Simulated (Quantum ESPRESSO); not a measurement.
## TlCl in Quantum ESPRESSO: the effect of target pressure

TlCl:

```
CELL_PARAMETERS angstrom
3.83400 0.00000 0.00000
0.00000 3.83400 0.00000
0.00000 0.00000 3.83400
ATOMIC_POSITIONS crystal
Tl 0.00000 0.00000 0.00000
Cl 0.50000 0.50000 0.50000
```

Alike in all runs:

| Item | Value |
| --- | --- |
| Program | Quantum ESPRESSO 7.5 |
| Task | relaxation of cell and atoms |
| Functional | PBEsol |
| Potentials or basis | SSSP 1.3 efficiency PBE |
| Cutoff | 857 eV |
| Density cutoff | 6884 eV |
| k mesh | 7 × 7 × 7 |
| Occupations | fermi-dirac, width 0.05 eV |
| Spin | no spin polarisation |

Each run relaxes the cell or the atoms first.

```csv
target pressure,relaxed volume (Å³/atom),gap on the mesh (eV)
0 GPa,26.70,2.34
2 GPa,25.26,2.27
5 GPa,23.70,2.19
10 GPa,21.92,1.87
20 GPa,19.71,1.34
30 GPa,?,?
```

Task: What does the run with target pressure 30 GPa give?

Result: Relaxed volume 18.31 Å³/atom; gap on the mesh 0.93 eV.

Worked out: In Murnaghan's law V^(-B') rises as a straight line in P. The other rows fit best with B' = 4.3, V0 = 26.71 Å³/atom and B0 = 32 GPa, which gives 18.34 Å³/atom at 30 GPa, against the run's 18.31. A parabola through the other rows of the gap on the mesh, of slope -0.0745 eV per GPa there, extrapolates to 0.65 eV, against the run's 0.93.

Caveats: the potentials were made for another functional, which shifts forces and pressure; spin-orbit coupling is left out, which as a rule narrows the gap of such compounds by several tenths of an eV; an odd mesh through Γ misses points on the zone boundary, where band edges often lie; the volume moved by over 15 % at a fixed basis, so the end points are rough (some runs).

Cost: 6 timed runs behind this (PBEsol cell relaxation; inputs of 2 atoms) took 2.1 to 2.9 min of wall time each (median 2.7 min), on one thread of Arm Neoverse V2. Launch command: `OMP_NUM_THREADS=1 pw.x -in pw.in > pw.out`. The hosts were shared, so the times are rough.
